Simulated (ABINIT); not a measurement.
Runs of ABINIT 10.8.3 (patched build) on MnO. The structure is cubic, space group Fm-3m (No. 225). The conventional cell has a = 4.448 Å, b = 4.448 Å, c = 4.448 Å, α = 90.00°, β = 90.00°, γ = 90.00°. Mn (site symmetry m-3m) is surrounded by 6 O at 2.22 Å. O (site symmetry m-3m) has 6 Mn at 2.22 Å as nearest neighbours. The cell is a database's computed one.

```csv
task,level,potentials or basis,U,cell,k mesh,cutoff (eV),bands in the sums,broadening (eV),scissor shift (eV),tensor components,double counting (usepawu),gap on the mesh (eV),pressure (GPa),moment (μB),relaxed volume (Å³/atom)
single point,LDA,PseudoDojo NC SR LDA v0.4.1 standard,-,cell relaxed,8 × 8 × 8,1306,-,-,-,-,-,none,0.0,3.99,-
optical spectrum,PBEsol,PseudoDojo NC SR PBEsol v0.4.1 standard,-,as given,"6 × 6 × 6, with 4 shifts",1143,16,0.05,0,[11],-,-,-8.2,(c),-
single point,PBE+U,JTH PAW PBE v2.0,"Mn d U = 6.2 eV, J = 0.7 eV",as given,8 × 8 × 8,707,-,-,-,-,4,0.71,6.8,(a),-
phonons,LDA,PseudoDojo NC SR LDA v0.4.1 standard,-,cell relaxed at zero pressure by an earlier run,"6 × 6 × 6, with 4 shifts",1306,-,-,-,-,-,-,(b),4.13,-
relaxation of cell and atoms,LDA,PseudoDojo NC SR LDA v0.4.1 standard,-,relaxed,8 × 8 × 8,1306,-,-,-,-,-,none,0.0,3.99,9.31
relaxation of cell and atoms,LDA,JTH PAW LDA v2.0,-,relaxed,8 × 8 × 8,707,-,-,-,-,-,none,0.0,3.93,9.33
phonons,LDA,JTH PAW LDA v2.0,-,cell relaxed at zero pressure by an earlier run,"6 × 6 × 6, with 4 shifts",707,-,-,-,-,-,-,2.8,(d),-
```

Alike in all rows: spin collinear, ferromagnetic start; smearing fermi-dirac 0.05 eV.

**Question.** Fill in the values left out.

**Answer.** (a) 5.00; (b) 3.0; (c) 4.81; (d) 4.06.

Caveats: a cell with one magnetic atom can't hold antiferromagnetic order, which such compounds often take; semilocal functionals often make such compounds metallic where correlation or magnetic order opens a gap, which also shifts bond lengths (some runs); the mesh is coarse for a metal's response (some runs); the volume moved by over 15 % (some runs); the intraband (Drude) term is left out (some runs); spectra need much finer meshes, so this one isn't converged (some runs); independent-particle spectra lack excitons (some runs).

A k mesh can miss the band edges.

A gap of «none» marks a metal or a gap under the smearing width.

Timing: 7 timed runs behind this took 15 s to 12 min of wall time each (median 93 s), on 1 to 4 threads or MPI ranks of Arm Neoverse N1 or Arm Neoverse V2. Among them: PBE+U single point (2 atoms), 15 s on 4 MPI ranks; LDA single point (2 atoms), 54 s on one thread; LDA cell relaxation (2 runs, 2 atoms), 55 s to 12 min each on 1 to 4 threads or MPI ranks; LDA phonon run (2 runs), 93 s to 12 min each on 1 to 4 threads or MPI ranks. The times give a sense of scale, and aren't a controlled comparison. The hosts were shared with other jobs, which can slow a run.
